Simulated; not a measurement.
# TaMo: what symmetry allows forces and stress to be

```xyz
2
Lattice="1.5947 -2.3409 0.0000 1.5947 2.3409 0.0000 0.0000 0.0000 4.4884" Properties=species:S:1:pos:R:3 pbc="T T T"
Ta    1.5352    0.0000    2.2442
Mo    0.0594    0.0000    0.0000
```

These are results of DFT PBEsol, scalar-relativistic, plane waves, PAW, not measurements.

Cutoff 420 eV; k points 16×16×10 on the computed 2-atom cell (Γ-centred); Gaussian smearing, width 0.10 eV; no spin polarisation.

This distorted cell has space group Amm2, with 4 operations.

Without a calculation: in which directions can each atom feel a force?

A force must be left unchanged by every operation that keeps its atom in place, so it lies in the space that those operations leave fixed. Atoms that the group maps onto each other feel forces of one size.
```
atom site symmetry operations at the site equivalent to atom allowed force (Cartesian)
 Ta1            mm2                       4                   1   along (1.00, 0.00, 0.00)
 Mo2            mm2                       4                   2   along (1.00, 0.00, 0.00)
```

That leaves 2 independent force components of 6, tied by 1 condition that the forces sum to zero, so 1 remains. A relaxation in this cell that keeps the symmetry moves the atoms in these directions alone.

And the stress tensor?

It must be invariant under the point group, which leaves 3 independent components: yz, xz, xy vanish.

Do the computed values obey this?

Yes. Forces (eV/Å):
```
Ta1  0.904  0.000  0.000
Mo2 -0.904  0.000  0.000
```

Stress (GPa, compression positive, xx yy zz yz xz xy): -2.52 -7.05 -5.17 0.00 0.00 0.00. The program imposes the same operations on density, forces and stress, so this confirms the analysis and is no independent test of the calculation.

Spin–orbit coupling is left out, which can shift energies with elements as heavy as these.

The PBEsol single point behind this (2 atoms in its input) needed 36 s of wall time on one thread (processor not recorded). Launch command: `dft run input.yaml --threads 1 --pin off --max-ram 1331MiB --backend cpu --events-out ev --progress --plain --runs-dir out`. The program was a development build.
